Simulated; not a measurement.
Run this with the DFT code, driven from Python and show what comes out.

`hgte.py`:
```python
from collections import Counter
from dataclasses import dataclass
from pathlib import Path

import dft as az
from ase.io.cube import read_cube_data
from ase.units import Bohr
import numpy as np


@dataclass(frozen=True)
class RunConfig:
    cutoff_ev: int = 450
    kmesh: tuple[int, ...] = (6, 6, 2)
    filling: str = "fermi_dirac"
    width_ev: float = 0.02


opts = RunConfig()

def edges_and_angles(cell):
    cell = np.asarray(cell)
    a, b, c = np.linalg.norm(cell, axis=1)
    cosines = cell[1] @ cell[2] / (b * c), cell[0] @ cell[2] / (a * c), cell[0] @ cell[1] / (a * b)
    return (a, b, c, *np.degrees(np.arccos(cosines)))

lattice = az.Lattice.of(
    (4.662926, 0.0, 0.0),
    (-2.331463, 4.038212, 0.0),
    (0.0, 0.0, 10.408003),
)
sites = [
    ("Hg", (0.688319, 0.688319, 0.0)),
    ("Hg", (0.311681, 0.0, 2 / 3)),
    ("Hg", (0.0, 0.311681, 1 / 3)),
    ("Te", (0.513717, 0.513717, 0.5)),
    ("Te", (0.486283, 0.0, 1 / 6)),
    ("Te", (0.0, 0.486283, 5 / 6)),
]
hgte = az.Crystal(lattice=lattice)
for symbol, position in sites:
    hgte = hgte.atom(symbol, position)

calculation = (
    hgte.calculation()
    .functional(az.Functional.LDA)
    .pseudopotentials("paw")
    .basis(opts.cutoff_ev)
    .kpoints(mesh=opts.kmesh)
    .occupations(opts.filling, width=opts.width_ev)
    .relax(fix_cell=["a", "angles"])
    .density()
    .output_files(volumetric_format=["cube", "npy"])
)
steps = []


def follow(event):
    if event["event"] != "relax_step":
        return
    row = event["data"]
    steps.append(row)
    print(f"step {row['step']:3d}  E = {row['lagrangian_ev']:.5f} eV  largest force component = {row['allowed_force_max_ev_ang']:.4f} eV/A  P = {row['pressure_gpa']:.3f} GPa")


outcome = calculation.session().plan(threads=1).execute(on_event=follow)
report = outcome.report

first, last = steps[0], steps[-1]
symbols = [site.symbol for site in outcome.lattice.sites]
print(f"energy gained {first['lagrangian_ev'] - last['lagrangian_ev']:.4f} eV in {len(steps) - 1} steps")
for label, vectors in (("before", first["cell_ang"]), ("after", outcome.lattice.cell_ang)):
    print(label, "a b c (A) {:.4f} {:.4f} {:.4f}  angles {:.2f} {:.2f} {:.2f}".format(*edges_and_angles(vectors)), f" V = {abs(np.linalg.det(vectors)):.3f} A^3")
print("final stress xx yy zz (GPa, compression positive):", np.round(np.diag(report["stress_gpa"]), 3) + 0.0)

change = np.array(last["positions_ang"]) @ np.linalg.inv(last["cell_ang"]) - np.array(first["positions_ang"]) @ np.linalg.inv(first["cell_ang"])
moved = np.linalg.norm(change @ np.array(last["cell_ang"]), axis=1)
print("displacement within the cell, strain taken out (A):", " ".join(f"{s}:{d:.3f}" for s, d in zip(symbols, moved)))

print("atom   start x y z (A)              end x y z (A)")
for symbol, a, b in zip(symbols, first["positions_ang"], last["positions_ang"]):
    print(f"{symbol:3s}", " ".join(f"{v:8.4f}" for v in a), "  ", " ".join(f"{v:8.4f}" for v in b))

print(f"free energy      {report['free_energy_ev']:.5f} eV")
print(f"per atom         {report['free_energy_ev'] / len(outcome.lattice.sites):.5f} eV")
print(f"SCF iterations   {report['n_iterations']}  (converged: {report['converged']})")

folder = Path(outcome.write_results("cubes"))
print("\n".join((folder / "rho.cube").read_text().splitlines()[: 6 + 6]))
values, cube_atoms = read_cube_data(str(folder / "rho.cube"))
print("electrons from the file:", round(values.mean() * cube_atoms.get_volume() / Bohr ** 3, 3))

told = Counter((n["data"]["severity"], n["data"]["kind"]) for n in outcome.notices if n["event"] == "notice")
for (severity, kind), count in sorted(told.items()):
    print(f"{severity:8s} {kind} x{count}")
```

`python hgte.py` gives:
```text
DeckWarning: crystal.symmetry: narrowed to the stabiliser of the fixed cell quantities (relax.cell.fix) — unitary ops 6 → 1. The narrowing is safe, since a smaller group never makes results wrong: the run goes on under it, on as many k-points as the starting group would need, or more. Excluded: 5 operations that would [...]
step   1  E = -61049.17864 eV  largest force component = 0.1368 eV/A  P = -3.162 GPa
step   2  E = -61049.34611 eV  largest force component = 0.2410 eV/A  P = 0.120 GPa
step   3  E = -61049.37658 eV  largest force component = 0.1092 eV/A  P = -0.389 GPa
step   4  E = -61049.39111 eV  largest force component = 0.0825 eV/A  P = -0.676 GPa
step   5  E = -61049.39736 eV  largest force component = 0.0135 eV/A  P = -0.693 GPa
step   6  E = -61049.39750 eV  largest force component = 0.0026 eV/A  P = -0.712 GPa
step   7  E = -61049.39499 eV  largest force component = 0.0026 eV/A  P = -0.729 GPa
energy gained 0.2163 eV in 6 steps
before a b c (A) 4.6629 4.6629 10.4080  angles 90.00 90.00 120.00  V = 195.981 A^3
after a b c (A) 4.6629 4.4380 9.8580  angles 90.00 90.00 120.00  V = 176.669 A^3
final stress xx yy zz (GPa, compression positive): [-1.852 -0.317 -0.019]
displacement within the cell, strain taken out (A): Hg:0.185 Hg:0.214 Hg:0.176 Te:0.122 Te:0.101 Te:0.145
atom   start x y z (A)              end x y z (A)
Hg    1.6048   2.7796   0.0000      1.5459   2.5146  -0.0273
Hg    1.4533   0.0000   6.9387      1.6665   0.0267   6.5909
Hg   -0.7267   1.2586   3.4693     -0.8020   1.3362   3.2971
Te    1.1977   2.0745   5.2040      1.2506   2.1098   4.9094
Te    2.2675   0.0000   1.7347      2.1682   0.0496   1.6515
Te   -1.1338   1.9637   8.6733     -1.0516   1.7188   8.2234
free energy      -61049.39499 eV
per atom         -10174.89916 eV
SCF iterations   5  (converged: True)
dft rho
values in e/bohr^3 (x slowest, z fastest)
    6    0.000000    0.000000    0.000000
   36    0.244743    0.003493   -0.000000
   32   -0.134265    0.225074   -0.000000
   72   -0.000000   -0.000000    0.258734
   80   80.000000    2.921355    4.751992   -0.051648
   80   80.000000    3.149239    0.050382   12.454954
   80   80.000000   -1.515567    2.525146    6.230625
   52   52.000000    2.363354    3.986950    9.277351
   52   52.000000    4.097343    0.093647    3.120895
   52   52.000000   -1.987168    3.248090   15.539975
electrons from the file: 108.0
audit    band_cg_iterations x7
audit    cell_relax_basis_refresh x1
audit    preconditioner_resolved x7
```
(Warnings from the package without file and line, shortened.)

Total energies depend on the potentials; only differences at equal settings carry meaning. Part of the cell is held or a pressure is applied, so the end point needn't be the zero-pressure lattice. Energies along a relaxation are free energies. Rows at an unchanged volume are solved on a plane-wave basis chosen afresh for that cell, so the energy jumps there and such rows are no steps of the walk. The cell relaxed to the group P1; tensors and edges are in the axes of the typed cell. In a crystal with a gap the Fermi level's place inside it depends on smearing and mesh. Spin-orbit coupling, which matters for elements this heavy, is left out. The fields are valence quantities on the plane-wave grid; their values near the nuclei depend on the potentials. This cell is a computed structure, which may not be the phase found in nature. Finished in 2.4 min on 1 thread of Intel(R) Xeon(R) Processor @ 2.30GHz, with other jobs on the host, peak memory 0.89 GiB.
